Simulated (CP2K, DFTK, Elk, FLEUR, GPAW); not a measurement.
Equation of state of Li2S under PBEsol

```cif
data_structure
_symmetry_space_group_name_H-M 'Fm-3m'
_symmetry_Int_Tables_number 225
_cell_length_a 5.6890
_cell_length_b 5.6890
_cell_length_c 5.6890
_cell_angle_alpha 90.000
_cell_angle_beta 90.000
_cell_angle_gamma 90.000
_cell_volume 184.12
loop_
_atom_site_label
_atom_site_type_symbol
_atom_site_symmetry_multiplicity
_atom_site_Wyckoff_symbol
_atom_site_fract_x
_atom_site_fract_y
_atom_site_fract_z
_atom_site_occupancy
S1 S 4 a 0.00000 0.00000 0.00000 1
Li1 Li 8 c 0.25000 0.75000 0.25000 1
```

The cell was scaled at fixed shape and fractions and run with CP2K, POTENTIAL_UZH S GTH-PBE-q6, Li GTH-PBE-q3; TZVP-MOLOPT-PBE-GTH basis; PBEsol, k mesh 8 × 8 × 8 on the cell of 3 atoms, fermi-dirac occupations of 0.05 eV, no spin polarisation, no spin-orbit coupling. The potentials were made for PBE. Energies are those that the program minimises, any entropy of the smearing included.

```tsv
V (Å³/atom)	energy over the lowest row (meV/atom)
14.4230	5.492
14.7298	1.872
15.0367	0.084
15.3436	0.000
15.6504	?
15.9573	4.263
16.2642	8.332
```

Task: Fit the third-order Birch-Murnaghan form, give V0, B0 and B′, and predict the energy left open.

Result: With y = (V0/V)^(2/3), E = E0 + (9 V0 B0/16) [(y - 1)³ B′ + (y - 1)² (6 - 4y)]. Least squares through the rows shown give V0 = 15.2060 Å³/atom, E0 = -0.157 meV, B0 = 41.22 GPa (1 eV/Å³ = 160.218 GPa) and B′ = 3.88, with a largest miss of 0.009 meV. At V = 15.6504 the form with these constants gives 1.437 meV; the run gave 1.449 meV an atom. Other set-ups at this level, from all their volumes (Å³/atom, GPa): DFTK, PseudoDojo SR PBEsol 0.4.1 standard (PBEsol): V0 15.070, B0 42.17; Elk, all-electron APW+lo, large basis: V0 15.061, B0 42.12; FLEUR, all-electron, FLAPW: V0 15.060, B0 42.09; GPAW, PAW data sets generated for this functional: V0 15.143, B0 42.01.

Wall times with 3 atoms in the input: PBEsol equation of state in GPAW, 86 s on one thread. Time covers all that its run computed. The hosts were shared with other jobs.
